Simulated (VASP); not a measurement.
Runs of VASP 6.6.1 on TiS. It takes space group P-6m2 (No. 187, hexagonal). The conventional cell has a = 3.267 Å, b = 3.267 Å, c = 3.217 Å, α = 90.00°, β = 90.00°, γ = 120.00°. Around Ti (site symmetry -6m2) lie 6 S at 2.48 Å. S (site symmetry -6m2) has 6 Ti at 2.48 Å as nearest neighbours. The cell comes from a database or a generator and needn't be the stable form of this composition.

```csv
level,U,cell,k mesh,smearing,mesh quality,gap on the mesh (eV),pressure (GPa)
RPBE+U,Ti d U = 6.2 eV,volume scaled by 0.96,9 × 9 × 8,fermi-dirac 0.1 eV,not flagged,none,(a)
PBE,-,as given,5 × 5 × 5,fermi-dirac 0.04 eV,coarse,none,0.4
RPBE+U,Ti d U = 6.2 eV,volume scaled by 1.06,9 × 9 × 8,fermi-dirac 0.1 eV,not flagged,none,4.8
RPBE+U,Ti d U = 6.2 eV,as given,9 × 9 × 8,fermi-dirac 0.1 eV,not flagged,none,14.2
```

Alike in all rows: task single point; potentials or basis VASP PAW PBE potentials, release 64 (Ti_sv, S); no spin polarisation; cutoff (eV) 520.

**Question.** Estimate the missing entries.

**Answer.** (a) 22.1.

Caveats: some runs use coarse meshes; the PAW data sets were made with another functional, which shifts forces and pressure a little (some runs); U without spin polarisation on a metal has little footing (some runs).

A gap of «none» marks a metal or a gap under the smearing width.

Wall time of the runs with 2 atoms in the input: PBE single point, 3.3 s; RPBE+U single point (3 runs), 9 to 14 s each. They ran on one MPI rank of Intel Xeon 6975P-C (Granite Rapids). Launch command: `mpirun -np 1 vasp_std > vasp.out`. The times give a sense of scale, and aren't a controlled comparison. The hosts were shared, so the times are rough.
